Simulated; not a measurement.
## Property card for Co₂Ge

These are results of DFT PBE, scalar-relativistic, plane waves, PAW, not measurements.

Settings: cutoff 420 eV, Γ-centred mesh 12×12×8 on the computed 6-atom cell, Gaussian smearing of 0.10 eV; no spin polarisation.

The structure is relaxed at this level of theory with its symmetry kept, and needn't be the ground state of this composition.

```
CELL_PARAMETERS angstrom
3.99926 0.00000 0.00000
-1.99963 3.46347 0.00000
0.00000 0.00000 5.00799
ATOMIC_POSITIONS crystal
Co 0.66667 0.33333 0.25000
Co 0.00000 0.00000 0.50000
Co 0.00000 0.00000 0.00000
Co 0.33333 0.66667 0.75000
Ge 0.33333 0.66667 0.25000
Ge 0.66667 0.33333 0.75000
```

* Space group: P6_3/mmc (No. 194)
* Volume per atom: 11.56 Å³
* Formation energy from the elements' standard states (uncorrected): -0.075 eV/atom
* Kohn–Sham band gap: none (metal)
* Density of states at the Fermi level: 5.7 states/eV per cell
* Orbital (Löwdin) character within 0.5 eV of the Fermi level: Co 3d 93 %
* Bader charge by site (e): Co (2 in the cell) -0.18, Co (2 in the cell) 0.05, Ge (2 in the cell) 0.14

A magnetic start lost its moments in a first run, so spin was left out; other magnetic orders weren't tried.

It was relaxed from a Materials Project cell. Löwdin shares on free-atom orbitals overweight diffuse shells.

Wall-clock times, where recorded: PBE single point (3 runs, 6 to 12 atoms), 12 s to 4.4 min each; PBE cell relaxation (6 atoms), 8.7 min. They ran on one thread of AMD EPYC 7R43 (Zen 3) or Intel Xeon 6975P-C (Granite Rapids). This isn't a like-for-like benchmark. The hosts were shared, and the program was a development build.
